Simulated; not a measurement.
## Which functional gives which lattice for LuCuTe2?

Starting cell:

```cif
data_structure
_symmetry_space_group_name_H-M 'P-3m1'
_symmetry_Int_Tables_number 164
_cell_length_a 4.2178
_cell_length_b 4.2178
_cell_length_c 6.6380
_cell_angle_alpha 90.000
_cell_angle_beta 90.000
_cell_angle_gamma 120.000
_cell_volume 102.27
loop_
_atom_site_label
_atom_site_type_symbol
_atom_site_symmetry_multiplicity
_atom_site_Wyckoff_symbol
_atom_site_fract_x
_atom_site_fract_y
_atom_site_fract_z
_atom_site_occupancy
Cu1 Cu 1 b 0.00000 0.00000 0.50000 1
Lu1 Lu 1 a 0.00000 0.00000 0.00000 1
Te1 Te 2 d 0.33333 0.66667 0.27260 1
```

Plane waves and PAW, scalar-relativistic (no spin–orbit coupling), 6×6×4 k-mesh. No spin polarisation. In the setting of the table the starting cell (space group P-3m1) has 4.218 × 4.218 × 6.638 Å, angles 90.0 / 90.0 / 120.0°. Each functional was followed to zero pressure with shape and atoms relaxed, then fitted over four more volumes within ±4 % of it.

Q: What cell, stiffness and gap does each give?

A: 
```csv
functional,V0 (Å³/atom),cell,B0 (GPa),B′ from the pressures,gap on the mesh,cutoff (eV)
r2SCAN,25.25,"4.193 × 4.193 × 6.633 Å, angles 90.0 / 90.0 / 120.0°",59,4.6,0.55 eV,500
BLYP,27.62,"4.336 × 4.336 × 6.787 Å, angles 90.0 / 90.0 / 120.0°",44,4.9,0.60 eV,420
PBEsol + D3(BJ),22.84,"4.039 × 4.039 × 6.465 Å, angles 90.0 / 90.0 / 120.0°",74,–,zero (metallic on this mesh),420
RPBE,26.52,"4.270 × 4.270 × 6.715 Å, angles 90.0 / 90.0 / 120.0°",48,4.8,0.46 eV,420
```

The volumes span 20.9 %, from PBEsol + D3(BJ) to BLYP, and the stiffness falls as the cell grows. B′ is left blank where a third-order fit to these five points leaves it in doubt. The gap is open in some rows and closed in others, so the zeros may be a small gap that the functional closes. Of 5 runs of this kind 1 is left out: 1 is in doubt (a loose fit, a gap or moment that comes and goes along the fit, no cell at zero pressure, a state that may not be the lowest or a known fault).

Caveats: gaps at these levels are rough, and mostly too small; the structure was taken from the Materials Project database, whose cells are computed, and wasn't matched to a measured crystal.

Points behind the fit for r2SCAN:

```tsv
V (Å³/atom)	E − Emin (meV/atom)	P (GPa)
24.241	8.09	2.66
24.746	1.95	1.26
25.251	0.00	0.00
25.756	1.80	-1.12
26.261	6.95	-2.13
```

Timing: 24 of the runs behind this (inputs of 4 atoms) took 5.9 to 24 s of wall time each (median 11 s), on 4 threads of Arm Neoverse V1. For example: BLYP fixed-volume relaxation (6 runs), 6.5 to 13 s each; RPBE fixed-volume relaxation (6 runs), 5.9 to 12 s each; r2SCAN fixed-volume relaxation (6 runs), 20 to 24 s each. Launch command: `dft run input.yaml --threads 4 --pin off --max-ram 6144MiB --backend cpu --events-out ev --progress --plain --runs-dir out`. The times give a sense of scale, and aren't a controlled comparison. The hosts were shared, so the times are rough. The program was a development build.
